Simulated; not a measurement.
## ScAl3: experiment and calculation

**The experiment to reproduce.**

“A Combined Experimental and First-Principles Based Assessment of Finite-Temperature Thermodynamic Properties of Intermetallic Al3Sc”, 2021, pmc:8067998 quotes, for a bulk crystal of ScAl3: lattice constant a 4.103 Å at 300 K; bulk modulus 91.5 ± 1.1 GPa at 298 K.

The runs below are set against these values where they give the same quantity.

These are results of DFT PBE, scalar-relativistic, plane waves, PAW, not measurements.

Cutoff 420 eV; k points 10×10×10 on the computed 4-atom cell (Γ-centred); Gaussian smearing, width 0.10 eV; no spin polarisation.

Relaxed structure, symmetry kept:

```cif
data_structure
_symmetry_space_group_name_H-M 'P 1'
_symmetry_Int_Tables_number 1
_cell_length_a 4.1053
_cell_length_b 4.1053
_cell_length_c 4.1053
_cell_angle_alpha 90.000
_cell_angle_beta 90.000
_cell_angle_gamma 90.000
_cell_volume 69.19
loop_
_atom_site_label
_atom_site_type_symbol
_atom_site_fract_x
_atom_site_fract_y
_atom_site_fract_z
_atom_site_occupancy
Sc1 Sc 0.00000 0.00000 0.00000 1
Al1 Al 0.50000 0.00000 0.50000 1
Al2 Al 0.00000 0.50000 0.50000 1
Al3 Al 0.50000 0.50000 0.00000 1
```

```
Space group                                                       : Pm-3m (No. 221)
Volume per atom                                                   : 116.7 bohr³
Formation energy from the elements' standard states (uncorrected) : -0.453 eV/atom
Kohn–Sham band gap                                                : none (metal)
Density of states at the Fermi level                              : 1.35 states/eV per cell
Löwdin character within 0.5 eV of the Fermi level                 : Sc 3d 42 %, Al 3p 42 %, Al 3s 11 %
Bulk modulus                                                      : 87 GPa
Its pressure derivative                                           : 4.3
Bader charges (e)                                                 : Sc (1 in the cell) 1.16, Al (3 in the cell) -0.39
```

Against the measured lattice constant a of ScAl3, 4.103 Å (300 K; quoted in the paper above), the calculated 4.105 Å is off by +0.1 %. The calculation is for 0 K without zero-point motion. Against the measured bulk modulus of ScAl3, 91.5 GPa (298 K; quoted in the paper above), the calculated 87 GPa is off by -5.4 %.

Time and hardware: 11 of the runs behind this needed 1.4 to 16 s of wall time each (median 1.9 s), on 1 to 4 threads of AMD EPYC (Zen 3) or Intel Xeon 6975P-C (Granite Rapids), where recorded. For example: PBE single point (8 runs), 1.4 to 16 s each on one thread; PBE cell relaxation, 10 s on 4 threads. Launch command of the longest: `dft run input.yaml --threads 1 --pin off --max-ram 2560MiB --backend cpu --events-out ev --progress --plain --runs-dir out`. Each time covers all that its run computed. Some hosts were shared, so the times are rough. The program was a development build.
